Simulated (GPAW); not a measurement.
A run of GPAW 26.7.0:

File run.py:

```python
from ase import Atoms
from ase.dft.bandgap import bandgap
from ase.io import write
from ase.units import GPa
from gpaw import GPAW, PW, setup_paths

setup_paths.insert(0, '.')

atoms = Atoms(['Ge', 'Ge', 'Mn', 'Mn', 'Al', 'Al'],
              cell=[[3.914, 0.0, 0.0],
                    [0.0, 3.914, 0.0],
                    [0.0, 0.0, 5.933]],
              scaled_positions=[[0.0, 0.5, 0.72],
                                [0.5, 0.0, 0.28],
                                [0.5, 0.5, 0.0],
                                [0.0, 0.0, 0.0],
                                [0.0, 0.5, 0.273],
                                [0.5, 0.0, 0.727]],
              pbc=True)
atoms.set_initial_magnetic_moments([0.0, 0.0, 4.0, 4.0, 0.0, 0.0])

calc = GPAW(mode=PW(600),
            xc='PBEsol',
            kpts={'size': (5, 5, 3), 'gamma': True},
            occupations={'name': 'fermi-dirac', 'width': 0.05},
            nbands=41,
            convergence={'density': 1e-05, 'energy': 1e-05},
            maxiter=150,
            txt='gpaw.txt')
atoms.calc = calc
energy = atoms.get_potential_energy()
forces = atoms.get_forces()
stress = atoms.get_stress()
calc.write('gs.gpw')
write('result.traj', atoms)
print(f'Energy: {energy:.6f} eV')
print('Forces (eV/A):')
print(forces.round(4))
print('Stress (GPa):', (stress / GPa).round(3))
print('Moments:', calc.get_magnetic_moments().round(3))
print('Fermi level:', round(calc.get_fermi_level(), 4), 'eV')
print(f'Gap: {bandgap(calc)[0]:.4f} eV, direct: {bandgap(calc, direct=True)[0]:.4f} eV')

path = atoms.cell.bandpath('GXMGZRAZ,XR,MA', npoints=80, eps=1e-4)
bs_calc = calc.fixed_density(kpts=path, symmetry='off', nbands=62,
                             convergence={'bands': 'CBM+6.0', 'eigenstates': 1e-6}, txt='bands.txt')
bs = bs_calc.band_structure()
bs.write('bs.json')
print(f'Gap on the path: {bandgap(bs_calc)[0]:.4f} eV')
```

Potentials or basis: PAW data sets generated in the run's folder for this functional, pw.

Launch:

```bash
$ gpaw-setup -f PBEsol Al Ge Mn
$ OMP_NUM_THREADS=1 python run.py
```

Hardware: 1 thread of Arm Neoverse V2, on a shared host.

Estimate the wall time of this run.

Run time: 5.8 min on 1 thread of Arm Neoverse V2 (shared host), peak memory 0.84 GiB. Counts: scf iterations 24, plane waves 3050, bands 41, k points 12.
